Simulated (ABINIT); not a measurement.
# Ti2Ag (I4/mmm) in ABINIT: reference runs

Reference runs on Ti2Ag: the cell as given.

Everything below comes from runs of ABINIT 10.8.3 (patched build). Logs are shortened: lines on timing, memory, paths and dates and some standing lists are left out, and cuts for length are marked. The log counts tension as positive stress, the text compression.

### 1 The structure

The structure is tetragonal, space group I4/mmm (No. 139). The conventional cell has a = 2.945 Å, b = 2.945 Å, c = 11.824 Å, α = 90.00°, β = 90.00°, γ = 90.00°. Ag (site symmetry 4/mmm) has 8 Ti at 2.91 Å and 4 Ag at 2.95 Å as nearest neighbours. Ti (site symmetry 4mm) has 8 Ti at 2.79 to 2.95 Å and 4 Ag at 2.91 Å as nearest neighbours.

The cell comes from a database or a generator and needn't be the stable form of this composition.

### 2 Single point, PBEsol

Contents of run.abi:

```
pp_dirpath "./"
pseudos "Ag.GGA_PBE-JTH.xml, Ti.GGA_PBE-JTH.xml"

acell 3*1.0 Angstrom
rprim
    -1.4726641200     1.4726641200     5.9119578700
     1.4726641200    -1.4726641200     5.9119578700
     1.4726641200     1.4726641200    -5.9119578700
ntypat 2
znucl 47 22
natom 3
typat 1 2 2
xred
     0.0000000000     0.0000000000     0.0000000000
     0.6715106200     0.6715106200     0.0000000000
     0.3284893800     0.3284893800     0.0000000000

ecut 462.593566 eV
pawecutdg 34.0
pawxcdev 0

kptopt 1
ngkpt 13 13 13
nshiftk 1
shiftk 0.0 0.0 0.0

ixc -116133

nband 22
occopt 3
tsmear 0.05 eV

nstep 100
tolvrs 1.0e-9

iomode 3
prtwf 0
prteig 0
prtebands 0
prtden 1
prtvha 1
prtvclmb 1
prtpot 1
```

Potentials or basis: JTH PAW PBE v2.0.

Command:

```console
$ abinit run.abi > log 2>&1
```

run.abo:

```text
.Version 10.8.3 of ABINIT
 Symmetries : space group I4/m m m (#139); Bravais tI (body-center tetrag.)
================================================================================
 Values of the parameters that define the memory need of the present run
     intxc =       0    ionmov =       0      iscf =      17    lmnmax =      18
     lnmax =       6     mgfft =      45  mpssoang =       3    mqgrid =    3001
     natom =       3  nloc_mem =       2    nspden =       1   nspinor =       1
    nsppol =       1      nsym =      16    n1xccc =       1    ntypat =       2
    occopt =       3   xclevel =       2
       mpw =        1184          nfft =       91125          nkpt =         196
 PAW method is used; the additional fine FFT grid is defined by:
   mgfftf=        64    nfftf =    262144
================================================================================
================================================================================

--------------------------------------------------------------------------------
------------- Echo of variables that govern the present computation ------------
--------------------------------------------------------------------------------
 -outvars: echo values of preprocessed input variables --------
            acell      1.8897261259E+00  1.8897261259E+00  1.8897261259E+00 Bohr
              amu      1.07868200E+02  4.78800000E+01
             ecut      1.70000000E+01 Hartree
                       outvar_i_n : Printing only first  50 k-points.
              ixc     -116133
                       outvar_i_n : Printing only first  50 k-points.
         kptrlatt       13    0    0      0   13    0      0    0   13
          kptrlen      7.23562284E+01
            natom           3
            nband          22
            ngfft          45      45      45
          ngfftdg          64      64      64
             nkpt         196
            nstep         100
             nsym          16
           ntypat           2
                       prtocc : prtvol=0, do not print more k-points.
           occopt           3
        pawecutdg      3.40000000E+01 Hartree
         pawxcdev           0
        prtebands           0
           prteig           0
           prtpot           1
         prtvclmb           1
           prtvha           1
            prtwf           0
            rprim     -1.4726641200E+00  1.4726641200E+00  5.9119578700E+00
                       1.4726641200E+00 -1.4726641200E+00  5.9119578700E+00
                       1.4726641200E+00  1.4726641200E+00 -5.9119578700E+00
          spgroup         139
           tolvrs      1.00000000E-09
           tsmear      1.83746611E-03 Hartree
            typat      1  2  2
           useylm           1
                       outvars : Printing only first  50 k-points.
           xangst      0.0000000000E+00  0.0000000000E+00  0.0000000000E+00
                      -2.1124831209E-17 -6.4141749271E-18  7.9398849894E+00
                      -9.3882569872E-17  8.0411046441E-17  3.8840307506E+00
            xcart      0.0000000000E+00  0.0000000000E+00  0.0000000000E+00
                      -3.9920145441E-17 -1.2121033936E-17  1.5004208101E+01
                      -1.7741234505E-16  1.5195485527E-16  7.3397543832E+00
             xred      0.0000000000E+00  0.0000000000E+00  0.0000000000E+00
                       6.7151062000E-01  6.7151062000E-01 -9.3500635216E-18
                       3.2848938000E-01  3.2848938000E-01 -4.5738614963E-18
            znucl       47.00000   22.00000

================================================================================

 chkinp: Checking input parameters for consistency.

================================================================================
== DATASET  1 ==================================================================

--- !DatasetInfo
iteration_state: {dtset: 1, }
dimensions: {natom: 3, nkpt: 196, mband: 22, nsppol: 1, nspinor: 1, nspden: 1, mpw: 1184, }
cutoff_energies: {ecut:  17.0, pawecutdg:  34.0, }
electrons: {nelect:   3.50000000E+01, charge:   0.00000000E+00, occopt:   3.00000000E+00, tsmear:   1.83746611E-03, }
meta: {optdriver: 0, ionmov: 0, optcell: 0, iscf: 17, paral_kgb: 0, }
...

 Real(R)+Recip(G) space primitive vectors, cartesian coordinates (Bohr,Bohr^-1):
 R(1)= -2.7829319  2.7829319 11.1719812  G(1)=  0.0000000  0.1796666  0.0447548
 R(2)=  2.7829319 -2.7829319 11.1719812  G(2)=  0.1796666  0.0000000  0.0447548
 R(3)=  2.7829319  2.7829319-11.1719812  G(3)=  0.1796666  0.1796666  0.0000000
 Unit cell volume ucvol=  3.4609501E+02 bohr^3
 Angles (23,13,12)=  1.52823013E+02  1.52823013E+02  3.88126321E+01 degrees

 Coarse grid specifications (used for wave-functions):

 getcut: wavevector=  0.0000  0.0000  0.0000  ngfft=  45  45  45
         ecut(hartree)=     17.000   => boxcut(ratio)=   2.00525

 Fine grid specifications (used for densities):

 getcut: wavevector=  0.0000  0.0000  0.0000  ngfft=  64  64  64
         ecut(hartree)=     34.000   => boxcut(ratio)=   2.06069

--- Pseudopotential description ------------------------------------------------
- pspini: atom type   1  psp file is ./Ag.GGA_PBE-JTH.xml
 Pseudopotential format is: paw10
 basis_size (lnmax)=  6 (lmn_size= 18), orbitals=   0   0   1   1   2   2
 Spheres core radius: rc_sph= 2.51516130
 Shapefunction is BESSEL type: shapef(r,l)=aa(1,l)*jl(q(1,l)*r)+aa(2,l)*jl(q(2,l)*r)
 Radius for shape functions =  2.20290272
 Compensation charge density is not taken into account in XC energy/potential

- pspini: atom type   2  psp file is ./Ti.GGA_PBE-JTH.xml
 Pseudopotential format is: paw10
 basis_size (lnmax)=  6 (lmn_size= 18), orbitals=   0   0   1   1   2   2
 Spheres core radius: rc_sph= 2.30802695
 Shapefunction is BESSEL type: shapef(r,l)=aa(1,l)*jl(q(1,l)*r)+aa(2,l)*jl(q(2,l)*r)
 Radius for shape functions =  2.01037111
 Compensation charge density is not taken into account in XC energy/potential

   3.20004731E+03                                ecore*ucvol(ha*bohr**3)
--------------------------------------------------------------------------------

[... 7 lines left out ...]

     iter   Etot(hartree)      deltaE(h)  residm     nres2
 ETOT  1  -152.52111543660    -1.525E+02 1.117E+01 2.224E+02
 ETOT  2  -156.05806918324    -3.537E+00 3.509E-01 3.386E+02
 ETOT  3  -155.52009176296     5.380E-01 1.996E-01 6.591E+01
 ETOT  4  -155.42860909669     9.148E-02 7.501E-02 3.904E+00
 ETOT  5  -155.42981017174    -1.201E-03 1.913E-02 3.327E+00
 ETOT  6  -155.42705065868     2.760E-03 2.179E-02 5.323E-01
 ETOT  7  -155.42678098264     2.697E-04 7.231E-03 1.640E-03
 ETOT  8  -155.42680759268    -2.661E-05 5.950E-03 2.871E-03
 ETOT  9  -155.42680551342     2.079E-06 1.797E-03 2.935E-04
 ETOT 10  -155.42680524744     2.660E-07 2.474E-03 2.012E-06
 ETOT 11  -155.42680526226    -1.481E-08 1.265E-03 4.468E-07
 ETOT 12  -155.42680526240    -1.497E-10 6.289E-04 6.176E-08
 ETOT 13  -155.42680526241    -4.377E-12 8.254E-04 1.762E-08
 ETOT 14  -155.42680526241     3.695E-12 4.000E-04 2.478E-09
 ETOT 15  -155.42680526241    -9.663E-13 4.492E-04 4.598E-10

 At SCF step   15       nres2   =  4.60E-10 < tolvrs=  1.00E-09 =>converged.

 Cartesian components of stress tensor (hartree/bohr^3)
  sigma(1 1)=  1.14295148E-04  sigma(3 2)=  0.00000000E+00
  sigma(2 2)=  1.14295148E-04  sigma(3 1)=  0.00000000E+00
  sigma(3 3)=  9.95976926E-05  sigma(2 1)=  0.00000000E+00

--- !ResultsGS
iteration_state: {dtset: 1, }
comment   : Summary of ground state results
lattice_vectors:
- [ -2.7829319,   2.7829319,  11.1719812, ]
- [  2.7829319,  -2.7829319,  11.1719812, ]
- [  2.7829319,   2.7829319, -11.1719812, ]
lattice_lengths: [  11.84494,   11.84494,   11.84494, ]
lattice_angles: [152.823, 152.823,  38.813, ] # degrees, (23, 13, 12)
lattice_volume:   3.4609501E+02
convergence: {deltae: -9.663E-13, res2:  4.598E-10, residm:  4.492E-04, diffor: null, }
etotal    :  -1.55426805E+02
entropy   :   0.00000000E+00
fermie    :   2.40860117E-01
cartesian_stress_tensor: # hartree/bohr^3
- [  1.14295148E-04,   0.00000000E+00,   0.00000000E+00, ]
- [  0.00000000E+00,   1.14295148E-04,   0.00000000E+00, ]
- [  0.00000000E+00,   0.00000000E+00,   9.95976926E-05, ]
pressure_GPa:  -3.2185E+00
xred      :
- [  0.0000E+00,   0.0000E+00,   0.0000E+00, Ag]
- [  6.7151E-01,   6.7151E-01,  -9.3501E-18, Ti]
- [  3.2849E-01,   3.2849E-01,  -4.5739E-18, Ti]
cartesian_forces: # hartree/bohr
- [ -1.51180780E-30,  -1.51180831E-30,  -5.64885234E-31, ]
- [  7.48651102E-21,  -4.67235976E-20,  -1.34992969E-04, ]
- [ -7.48651101E-21,   4.67235976E-20,   1.34992969E-04, ]
force_length_stats: {min:   2.21138475E-30, max:   1.34992969E-04, mean:   8.99953128E-05, }
...

 Integrated electronic density in atomic spheres:
 ------------------------------------------------
 Atom  Sphere_radius  Integrated_density
    1        2.51516          9.89911712
    2        2.30803         10.13441831
    3        2.30803         10.13441831

================================================================================

 ----iterations are completed or convergence reached----

 Mean square residual over all n,k,spin=   55.380E-08; max=  44.925E-05
 reduced coordinates (array xred) for    3 atoms
       0.000000000000      0.000000000000      0.000000000000
       0.671510620000      0.671510620000     -0.000000000000
       0.328489380000      0.328489380000     -0.000000000000
 rms dE/dt=  1.2314E-03; max dE/dt=  1.5081E-03; dE/dt below (all hartree)
    1       0.000000000000      0.000000000000      0.000000000000
    2       0.001508138920      0.001508138920     -0.001508138920
    3      -0.001508138920     -0.001508138920      0.001508138920

 cartesian coordinates (angstrom) at end:
    1      0.00000000000000     0.00000000000000     0.00000000000000
    2     -0.00000000000000    -0.00000000000000     7.93988498939516
    3     -0.00000000000000     0.00000000000000     3.88403075060484

 cartesian forces (hartree/bohr) at end:
    1     -0.00000000000000    -0.00000000000000    -0.00000000000000
    2      0.00000000000000    -0.00000000000000    -0.00013499296923
    3     -0.00000000000000     0.00000000000000     0.00013499296923
 frms,max,avg= 6.3636296E-05 1.3499297E-04   0.000E+00  0.000E+00  0.000E+00 h/b

 cartesian forces (eV/Angstrom) at end:
    1     -0.00000000000000    -0.00000000000000    -0.00000000000000
    2      0.00000000000000    -0.00000000000000    -0.00694161757739
    3     -0.00000000000000     0.00000000000000     0.00694161757739
 frms,max,avg= 3.2723099E-03 6.9416176E-03   0.000E+00  0.000E+00  0.000E+00 e/A
 length scales=  1.889726125908  1.889726125908  1.889726125908 bohr
              =  1.000000000000  1.000000000000  1.000000000000 angstroms
 Fermi (or HOMO) energy (hartree) =   0.24086   Average Vxc (hartree)=  -0.42824
 Eigenvalues (hartree) for nkpt= 196  k points:
 kpt#   1, nband= 22, wtk=  0.00046, kpt=  0.0000  0.0000  0.0000 (reduced coord)
  -1.84514   -1.84033   -0.98121   -0.97123   -0.97123   -0.96692   -0.96396   -0.96396
  -0.02181    0.01782    0.02619    0.07246    0.07246    0.09184    0.12423    0.18188
   0.18496    0.25231    0.26866    0.28407    0.28407    0.32463
      occupation numbers for kpt#   1
   2.00000    2.00000    2.00000    2.00000    2.00000    2.00000    2.00000    2.00000
   2.00000    2.00000    2.00000    2.00000    2.00000    2.00000    2.00000    2.00000
   2.00000    0.00392    0.00000    0.00000    0.00000    0.00000
 prteigrs : prtvol=0 or 1, do not print more k-points.

--- !EnergyTerms
iteration_state     : {dtset: 1, }
comment             : Components of total free energy in Hartree
kinetic             :  2.53777484552931E+01
hartree             :  2.89409244914584E+01
xc                  : -1.86384635051263E+01
Ewald energy        : -1.20916064976557E+02
psp_core            :  9.24615274771228E+00
local_psp           : -8.45471271932630E+01
PAW spherical_terms :  5.11064158666216E+00
internal            : -1.55426188393821E+02
'-kT*entropy'       : -6.20462762879123E-04
total_energy        : -1.55426808856583E+02
total_energy_eV     : -4.22937892877675E+03
...

--- !EnergyTermsDC
iteration_state     : {dtset: 1, }
comment             : '"Double-counting" decomposition of free energy'
band_energy         : -1.69744411909010E+01
Ewald energy        : -1.20916064976557E+02
psp_core            :  9.24615274771228E+00
xc_dc               : -3.63830631352403E+01
PAW spherical_terms :  9.60123175534259E+00
internal            : -1.55426184799644E+02
'-kT*entropy'       : -6.20462762879123E-04
total_energy_dc     : -1.55426805262407E+02
total_energy_dc_eV  : -4.22937883097422E+03
...

--- !EnergyTermsWithPAWCore
iteration_state     : {dtset: 1, }
comment             : 'Components of total free energy, including PAW core contributions'
Total energy        : -7.01936724046655E+03
Total energy DC     : -7.01936723687237E+03
Total energy (eV)   : -1.91006713182721E+05
Total energy DC (eV): -1.91006713084919E+05
...

 Cartesian components of stress tensor (hartree/bohr^3)
  sigma(1 1)=  1.14295148E-04  sigma(3 2)=  0.00000000E+00
  sigma(2 2)=  1.14295148E-04  sigma(3 1)=  0.00000000E+00
  sigma(3 3)=  9.95976926E-05  sigma(2 1)=  0.00000000E+00

-Cartesian components of stress tensor (GPa)         [Pressure= -3.2185E+00 GPa]
- sigma(1 1)=  3.36267936E+00  sigma(3 2)=  0.00000000E+00
- sigma(2 2)=  3.36267936E+00  sigma(3 1)=  0.00000000E+00
- sigma(3 3)=  2.93026528E+00  sigma(2 1)=  0.00000000E+00

== END DATASET(S) ==============================================================
================================================================================

 -outvars: echo values of variables after computation  --------
            acell      1.8897261259E+00  1.8897261259E+00  1.8897261259E+00 Bohr
           etotal     -1.5542680526E+02
            fcart     -1.5118078044E-30 -1.5118083060E-30 -5.6488523432E-31
                       7.4865110152E-21 -4.6723597609E-20 -1.3499296923E-04
                      -7.4865110137E-21  4.6723597611E-20  1.3499296923E-04
            rprim     -1.4726641200E+00  1.4726641200E+00  5.9119578700E+00
                       1.4726641200E+00 -1.4726641200E+00  5.9119578700E+00
                       1.4726641200E+00  1.4726641200E+00 -5.9119578700E+00
           strten      1.1429514848E-04  1.1429514848E-04  9.9597692637E-05
                       0.0000000000E+00  0.0000000000E+00  0.0000000000E+00
           xangst      0.0000000000E+00  0.0000000000E+00  0.0000000000E+00
                      -2.1124831209E-17 -6.4141749271E-18  7.9398849894E+00
                      -9.3882569872E-17  8.0411046441E-17  3.8840307506E+00
             xred      0.0000000000E+00  0.0000000000E+00  0.0000000000E+00
                       6.7151062000E-01  6.7151062000E-01 -9.3500635216E-18
                       3.2848938000E-01  3.2848938000E-01 -4.5738614963E-18
 Calculation completed.
```

Run time: 10 min. Hardware: 1 thread of Arm Neoverse V1, shared host; peak memory 0.36 GiB.

What came out:

```yaml
Free_energy: -4229.3788 eV
Pressure: -3.2 GPa
Largest_force: 0.007 eV/Å
Band_gap_on_the_k_mesh: none (metal or under the smearing width)
Valence_electrons_inside_the_program's_atomic_spheres: Ag 9.90; Ti 10.13
```

Forces in eV/Å, atoms in the order of the input:
```
Ag   0.000  0.000  0.000
Ti   0.000  0.000 -0.007
Ti   0.000  0.000  0.007
```

Levels at points of the mesh, in eV from the Fermi level:
```tsv
k point	band 15	band 16	band 17	band 18	band 19	band 20
(0.00, 0.00, 0.00)	-3.17	-1.60	-1.52	0.31	0.76	1.18
```

Caveat: the PAW data sets were made with another functional, which shifts forces and pressure a little.
